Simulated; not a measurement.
Harmonic thermodynamics of Cd2SeS

Theory: DFT PBE, scalar-relativistic, plane waves, PAW. Settings: 420 eV plane-wave cutoff, Γ-centred 6×6×4 mesh, fixed occupations. No spin polarisation. Phonons by linear response, acoustic sum rule imposed.

Relaxed structure:
```cif
data_structure
_symmetry_space_group_name_H-M 'P3m1'
_symmetry_Int_Tables_number 156
_cell_length_a 4.2875
_cell_length_b 4.2875
_cell_length_c 6.9974
_cell_angle_alpha 90.000
_cell_angle_beta 90.000
_cell_angle_gamma 120.000
_cell_volume 111.40
loop_
_atom_site_label
_atom_site_type_symbol
_atom_site_symmetry_multiplicity
_atom_site_Wyckoff_symbol
_atom_site_fract_x
_atom_site_fract_y
_atom_site_fract_z
_atom_site_occupancy
Cd1 Cd 1 a 0.00000 0.00000 0.48918 1
Cd2 Cd 1 b 0.33333 0.66667 0.01043 1
Se1 Se 1 b 0.33333 0.66667 0.62642 1
S1 S 1 a 0.00000 0.00000 0.12197 1
```

It was relaxed at this level from a Materials Project cell. The q mesh is coarse, so values between its points are rough. The run warned that its linear response isn't converged on this k mesh, so dielectric tensors, Born charges and infrared intensities are rough, and the frequencies may be too. Modes under 40 cm⁻¹ are poorly fixed.

Force constants from linear response on a 2×2×1 q mesh, interpolated to a fine mesh.

(1) Give the zero-point energy per atom.

(2) How large are the vibrational entropy and heat capacity at 300 K?

(3) Tabulate them against temperature.

Answers

(1) 25.6 meV.

(2) S = 4.99 k_B and C_V = 2.86 k_B per atom, 95 % of the Dulong–Petit value.

(3)
| T (K) | F_vib (meV/atom) | S (k_B/atom) | C_V (k_B/atom) |
| --- | --- | --- | --- |
| 100 | 17.0 | 2.16 | 2.12 |
| 200 | -9.5 | 3.86 | 2.71 |
| 300 | -48.0 | 4.99 | 2.86 |
| 400 | -94.8 | 5.83 | 2.92 |
| 500 | -147.9 | 6.48 | 2.95 |
| 600 | -206.1 | 7.02 | 2.96 |
| 700 | -268.6 | 7.48 | 2.97 |
| 800 | -334.8 | 7.87 | 2.98 |
| 900 | -404.1 | 8.22 | 2.98 |
| 1000 | -476.4 | 8.54 | 2.98 |

The PBE phonon run behind this took 7.5 min of wall time on one thread of Intel Xeon 6975P-C (Granite Rapids), with a peak memory of 1.8 GiB. Launch command: `dft run input.yaml --threads 1 --pin off --max-ram 2560MiB --backend cpu --events-out ev --progress --plain --runs-dir out`. The host was shared, and the program was a development build.
